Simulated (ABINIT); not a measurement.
# SiC (Moissanite 3C) (F-43m) in ABINIT: notebook

Aim: see how the results for SiC (Moissanite 3C) move with the level of theory and the settings. Levels: r2SCAN, SCAN. Tasks: single point.

Everything below comes from runs of ABINIT 10.8.3 (patched build). Logs are shortened: lines on timing, memory, paths and dates and some standing lists are left out, and cuts for length are marked. The log counts tension as positive stress, the text compression.

**Measured values to compare with.**

“Insight into the structural, elastic and electronic properties of a new orthorhombic 6O-SiC polytype”, 2020, pmc:7200658 quotes, for a bulk crystal of SiC: band gap 2.4 eV (indirect).

The runs below are set against these values where they give the same quantity.

## (1) The structure

Symmetry: F-43m, No. 216, cubic system. The conventional cell has a = 4.358 Å, b = 4.358 Å, c = 4.358 Å, α = 90.00°, β = 90.00°, γ = 90.00°. Si (site symmetry -43m) is surrounded by 4 C at 1.89 Å. C (site symmetry -43m) has 4 Si at 1.89 Å as nearest neighbours.

## (2) Single point, r2SCAN

The input, run.abi:

```
# Pseudopotentials
pp_dirpath "./"
pseudos "Si.GGA_PBE-JTH.xml, C.GGA_PBE-JTH.xml"

# Structure
acell 3.0815713524 3.0815713524 3.0815713524 Angstrom
rprim
     0.0000000000     0.7071067812     0.7071067812
     0.7071067812     0.0000000000     0.7071067812
     0.7071067812     0.7071067812     0.0000000000
ntypat 2
znucl 14 6
natom 2
typat 1 2
xred
     0.0000000000     0.0000000000     0.0000000000
     0.7500000000     0.7500000000     0.7500000000

# Plane-wave basis
ecut 625.861884 eV
pawecutdg 45.0

# k points
kptopt 1
ngkpt 10 10 10
nshiftk 1
shiftk 0.0 0.0 0.0

# Exchange and correlation
ixc -497498
usekden 1
pawxcdev 0

# Bands and occupations
nband 8
occopt 3
tsmear 0.05 eV

# SCF cycle
nstep 100
tolvrs 1.0e-7

# Output
iomode 3
prtwf 0
prtden 0
prteig 0
prtebands 0
enunit 2
```

Potentials or basis: JTH PAW PBE v2.0.

The run is started by

```console
$ abinit run.abi > log 2>&1
```

run.abo:

```text
.Version 10.8.3 of ABINIT
 Symmetries : space group F-4 3 m (#216); Bravais cF (face-center cubic)
================================================================================
 Values of the parameters that define the memory need of the present run
     intxc =       0    ionmov =       0      iscf =      17    lmnmax =       8
     lnmax =       4     mgfft =      27  mpssoang =       2    mqgrid =    3001
     natom =       2  nloc_mem =       2    nspden =       1   nspinor =       1
    nsppol =       1      nsym =      24    n1xccc =       1    ntypat =       2
    occopt =       3   xclevel =       2
       mpw =         748          nfft =       19683          nkpt =          47
 PAW method is used; the additional fine FFT grid is defined by:
   mgfftf=        36    nfftf =     46656
================================================================================
================================================================================

--------------------------------------------------------------------------------
------------- Echo of variables that govern the present computation ------------
--------------------------------------------------------------------------------
 -outvars: echo values of preprocessed input variables --------
            acell      5.8233258935E+00  5.8233258935E+00  5.8233258935E+00 Bohr
              amu      2.80855000E+01  1.20110000E+01
             ecut      2.30000000E+01 Hartree
           enunit           2
              ixc     -497498
         kptrlatt       10    0    0      0   10    0      0    0   10
          kptrlen      5.82332589E+01
            natom           2
            nband           8
            ngfft          27      27      27
          ngfftdg          36      36      36
             nkpt          47
            nstep         100
             nsym          24
           ntypat           2
           occopt           3
        pawecutdg      4.50000000E+01 Hartree
         pawxcdev           0
           prtden           0
        prtebands           0
           prteig           0
          prtkden           1
            prtwf           0
            rprim      0.0000000000E+00  7.0710678120E-01  7.0710678120E-01
                       7.0710678120E-01  0.0000000000E+00  7.0710678120E-01
                       7.0710678120E-01  7.0710678120E-01  0.0000000000E+00
          spgroup         216
           tolvrs      1.00000000E-07
           tsmear      1.83746611E-03 Hartree
            typat      1  2
          usekden           1
           useylm           1
           xangst      0.0000000000E+00  0.0000000000E+00  0.0000000000E+00
                       3.2685000001E+00  3.2685000001E+00  3.2685000001E+00
            xcart      0.0000000000E+00  0.0000000000E+00  0.0000000000E+00
                       6.1765698426E+00  6.1765698426E+00  6.1765698426E+00
             xred      0.0000000000E+00  0.0000000000E+00  0.0000000000E+00
                       7.5000000000E-01  7.5000000000E-01  7.5000000000E-01
            znucl       14.00000    6.00000

[... 137 lines left out ...]
    2      3.26850000005054     3.26850000005054     3.26850000005054

 cartesian forces (hartree/bohr) at end:
    1     -0.00000000000000    -0.00000000000000    -0.00000000000000
    2     -0.00000000000000    -0.00000000000000    -0.00000000000000
 frms,max,avg= 0.0000000E+00 0.0000000E+00   0.000E+00  0.000E+00  0.000E+00 h/b

 cartesian forces (eV/Angstrom) at end:
    1     -0.00000000000000    -0.00000000000000    -0.00000000000000
    2     -0.00000000000000    -0.00000000000000    -0.00000000000000
 frms,max,avg= 0.0000000E+00 0.0000000E+00   0.000E+00  0.000E+00  0.000E+00 e/A
 length scales=  5.823325893479  5.823325893479  5.823325893479 bohr
              =  3.081571352400  3.081571352400  3.081571352400 angstroms
 Fermi (or HOMO) energy (hartree) =   0.31214   Average Vxc (hartree)=  -0.44465
 Eigenvalues (hartree) for nkpt=  47  k points:
 kpt#   1, nband=  8, wtk=  0.00100, kpt=  0.0000  0.0000  0.0000 (reduced coord)
  -0.31453    0.28049    0.28049    0.28049    0.52785    0.56798    0.56798    0.56798
      occupation numbers for kpt#   1
   2.00000    2.00000    2.00000    2.00000    0.00000    0.00000    0.00000    0.00000
 prteigrs : prtvol=0 or 1, do not print more k-points.

 Fermi (or HOMO) energy (eV) =   8.49384   Average Vxc (eV)= -12.09952
 Eigenvalues (   eV  ) for nkpt=  47  k points:
 kpt#   1, nband=  8, wtk=  0.00100, kpt=  0.0000  0.0000  0.0000 (reduced coord)
  -8.55884    7.63252    7.63252    7.63252   14.36340   15.45542   15.45543   15.45543
 prteigrs : prtvol=0 or 1, do not print more k-points.

--- !EnergyTerms
iteration_state     : {dtset: 1, }
comment             : Components of total free energy in Hartree
kinetic             :  5.08021268399924E+00
hartree             :  1.19058502878671E+00
xc                  : -4.43784954472672E+00
Ewald energy        : -1.04656108773520E+01
psp_core            :  5.21729746777271E-01
local_psp           : -4.00946113352176E+00
PAW spherical_terms :  4.36071157790620E+00
internal            : -7.75968251813110E+00
'-kT*entropy'       : -2.67630385245896E-11
total_energy        : -7.75968251815787E+00
total_energy_eV     : -2.11151718147780E+02
...

--- !EnergyTermsDC
iteration_state     : {dtset: 1, }
comment             : '"Double-counting" decomposition of free energy'
band_energy         :  4.24578118457271E-01
Ewald energy        : -1.04656108773520E+01
psp_core            :  5.21729746777271E-01
xc_dc               : -1.41895991504301E+00
PAW spherical_terms :  3.17855161717434E+00
internal            : -7.75971130998617E+00
'-kT*entropy'       : -2.67630385245896E-11
total_energy_dc     : -7.75971131001293E+00
total_energy_dc_eV  : -2.11152501614069E+02
...

--- !EnergyTermsWithPAWCore
iteration_state     : {dtset: 1, }
comment             : 'Components of total free energy, including PAW core contributions'
Total energy        : -3.28311644686440E+02
Total energy DC     : -3.28311673478295E+02
Total energy (eV)   : -8.93381497261599E+03
Total energy DC (eV): -8.93381575608228E+03
...

 Cartesian components of stress tensor (hartree/bohr^3)
  sigma(1 1)= -4.20229931E-05  sigma(3 2)=  0.00000000E+00
  sigma(2 2)= -4.20229931E-05  sigma(3 1)=  0.00000000E+00
  sigma(3 3)= -4.20229931E-05  sigma(2 1)=  0.00000000E+00

-Cartesian components of stress tensor (GPa)         [Pressure=  1.2364E+00 GPa]
- sigma(1 1)= -1.23635914E+00  sigma(3 2)=  0.00000000E+00
- sigma(2 2)= -1.23635914E+00  sigma(3 1)=  0.00000000E+00
- sigma(3 3)= -1.23635914E+00  sigma(2 1)=  0.00000000E+00

== END DATASET(S) ==============================================================
================================================================================

 -outvars: echo values of variables after computation  --------
            acell      5.8233258935E+00  5.8233258935E+00  5.8233258935E+00 Bohr
           etotal     -7.7597113100E+00
            fcart     -0.0000000000E+00 -0.0000000000E+00 -0.0000000000E+00
                      -0.0000000000E+00 -0.0000000000E+00 -0.0000000000E+00
            rprim      0.0000000000E+00  7.0710678120E-01  7.0710678120E-01
                       7.0710678120E-01  0.0000000000E+00  7.0710678120E-01
                       7.0710678120E-01  7.0710678120E-01  0.0000000000E+00
           strten     -4.2022993149E-05 -4.2022993149E-05 -4.2022993149E-05
                       0.0000000000E+00  0.0000000000E+00  0.0000000000E+00
           xangst      0.0000000000E+00  0.0000000000E+00  0.0000000000E+00
                       3.2685000001E+00  3.2685000001E+00  3.2685000001E+00
             xred      0.0000000000E+00  0.0000000000E+00  0.0000000000E+00
                       7.5000000000E-01  7.5000000000E-01  7.5000000000E-01
 Calculation completed.
```

It took 36 s on 1 thread of Arm Neoverse V2, shared host; peak memory 0.1 GiB.

What came out:

| Property | Result |
| --- | --- |
| Free energy | -211.1525 eV |
| Pressure | 1.2 GPa |
| Band gap on the k mesh | 1.69 eV, indirect (least direct gap 5.03 eV) |
| Valence electrons inside the program's atomic spheres | Si 1.67; C 2.57 |

Levels at points of the mesh, in eV from the valence-band top:
```tsv
k point	band 2	band 3	band 4	band 5	band 6	band 7
(0.00, 0.00, 0.00)	0.00	0.00	0.00	6.73	7.82	7.82
(0.50, 0.00, 0.00)	-8.84	-1.11	-1.11	5.95	7.77	7.77
(0.50, 0.50, 0.00)	-8.07	-3.34	-3.34	1.69	4.80	15.17
```

Caveat: totals of a meta-GGA on PAW files have another zero than those of a GGA; the PAW data sets were made with another functional, which shifts forces and pressure a little.

## (3) Single point, SCAN

run.abi: that of step 2 with these lines changed.

```diff
@@ -29,3 +29,3 @@
 # Exchange and correlation
-ixc -497498
+ixc -263267
 usekden 1
```

Potentials or basis: JTH PAW PBE v2.0.

The run is started by

```console
$ abinit run.abi > log 2>&1
```

Run time: 29 s. Hardware: 1 thread of Arm Neoverse V2, shared host; peak memory 0.1 GiB.

The run converged. Its results:

| Quantity | Value |
| --- | --- |
| Free energy | -213.6117 eV |
| Pressure | 1.2 GPa |
| Band gap on the k mesh | 1.67 eV, indirect (least direct gap 5.01 eV) |
| Valence electrons inside the program's atomic spheres | Si 1.68; C 2.58 |

Levels at points of the mesh, in eV from the valence-band top:
```csv
k point,band 1,band 2,band 3,band 4,band 5,band 6,band 7,band 8
"(0.00, 0.00, 0.00)",-16.19,0.00,0.00,0.00,6.68,7.79,7.79,7.79
"(0.50, 0.00, 0.00)",-12.57,-8.83,-1.12,-1.12,5.91,7.75,7.75,10.87
"(0.50, 0.50, 0.00)",-11.11,-8.07,-3.34,-3.34,1.67,4.80,15.09,15.09
```

Caveat: totals of a meta-GGA on PAW files have another zero than those of a GGA; the PAW data sets were made with another functional, which shifts forces and pressure a little.

## (4) How close it comes

Step 2. Measured gap of SiC: 2.4 eV (indirect; quoted in “Insight into the structural, elastic and electronic properties of a new orthorhombic 6O-SiC polytype”, 2020, pmc:7200658). This calculation gives 1.69 eV (-0.71 eV). The value is that of r2SCAN on a finite k mesh, which can miss the band edges, without temperature or zero-point motion.

Step 3. Against the measured gap of SiC, 2.4 eV (indirect; quoted in “Insight into the structural, elastic and electronic properties of a new orthorhombic 6O-SiC polytype”, 2020, pmc:7200658), the calculated 1.67 eV is off by -0.73 eV. The value is that of SCAN on a finite k mesh, which can miss the band edges, without temperature or zero-point motion.
